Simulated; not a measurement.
Calculated gradients around a point defect for NaH with an Na vacancy

Defect: an Na vacancy, cell charge -1, 53 atoms; a supercell of NaH (rock salt type, Fm-3m) built from a Materials Project structure (computed, not necessarily an observed phase), with all atoms left at the host's positions.

Space group Fm-3m (No. 225); a = 14.3185 Å.

```csv
site,Wyckoff,site symmetry,x,y,z
Na1,48h,m.m2,0.1667,0.1667,0.0000
Na4,32f,.3m,0.3333,0.1667,0.1667
Na14,24e,4m.m,0.5000,0.5000,0.3333
H27,32f,.3m,0.1667,0.1667,0.1667
H29,24e,4m.m,0.5000,0.5000,0.1667
H31,48i,m.m2,0.5000,0.3333,0.3333
H40,4b,m-3m,0.5000,0.5000,0.5000
```

One atom of each set is listed; the run and its k-mesh use a cell of 53 atoms with edges of 10.12, 10.12, 10.12 Å.

The vacancy sits at fractional position (0.0000, 0.0000, 0.0000).

Computed with an electronic-structure code: DFT, PBE, plane waves and PAW, scalar-relativistic, 420 eV cutoff, Γ-centred 3×3×3 k-points, Fermi–Dirac smearing 0.01 eV, cell charge -1.

Conventions: |V_zz| ≥ |V_yy| ≥ |V_xx|, η = (V_xx − V_yy)/V_zz, C_Q = eQV_zz/h.

Moments used: Q(2H) = 2.858 mb; Q(23Na) = 104.0 mb.

(1) What gradients do the nuclei at and around the defect feel?

## Answers

(1) The run is not spin-polarised.

```json
{"site": "H29", "atoms alike": "6", "distance (Å)": "2.39", "to the next image (Å)": "8.60", "V_zz (10²¹ V/m²)": "-0.11", "η": "0.00", "C_Q (MHz)": "-0.007"}
{"site": "Na1", "atoms alike": "12", "distance (Å)": "3.37", "to the next image (Å)": "6.75", "V_zz (10²¹ V/m²)": "0.23", "η": "0.09", "C_Q (MHz)": "0.567"}
{"site": "H27", "atoms alike": "8", "distance (Å)": "4.13", "to the next image (Å)": "7.16", "V_zz (10²¹ V/m²)": "-0.004", "η": "0.00", "C_Q (MHz)": "0.000"}
{"site": "Na14", "atoms alike": "6", "distance (Å)": "4.77", "to the next image (Å)": "7.55", "V_zz (10²¹ V/m²)": "-0.30", "η": "0.00", "C_Q (MHz)": "-0.762"}
{"site": "H31", "atoms alike": "12", "distance (Å)": "5.34", "to the next image (Å)": "5.34", "V_zz (10²¹ V/m²)": "-0.006", "η": "0.15", "C_Q (MHz)": "0.000"}
{"site": "Na4", "atoms alike": "8", "distance (Å)": "5.85", "to the next image (Å)": "5.85", "V_zz (10²¹ V/m²)": "-0.008", "η": "0.00", "C_Q (MHz)": "-0.020"}
{"site": "H40", "atoms alike": "1", "distance (Å)": "7.16", "to the next image (Å)": "7.16", "V_zz (10²¹ V/m²)": "0.00", "η": "–", "C_Q (MHz)": "0"}
```

In the pure host every site is cubic and has no gradient, so all of these come from the defect and its images; values under about 0.05 can also be numerical noise.

The defect repeats with the cell of 53 atoms, so it feels its images. H31, Na4 and H40 lie about as near to a second image as to the first, so V_zz and η there (zeros too) aren't those beside a lone defect. A uniform background compensates the cell's charge. The neighbours have not yet relaxed around the defect (largest force 0.47 eV/Å), and relaxing can change the values around it severalfold.

Time and hardware: the run behind this (53 atoms in its input) took 58 s on one thread of AMD EPYC 7R43 (Zen 3). Command: `dft run input.yaml --threads 1 --pin off --max-ram 3072MiB --backend cpu --events-out ev --progress --plain --runs-dir out`. The machine was shared with other jobs. The program was a development build.
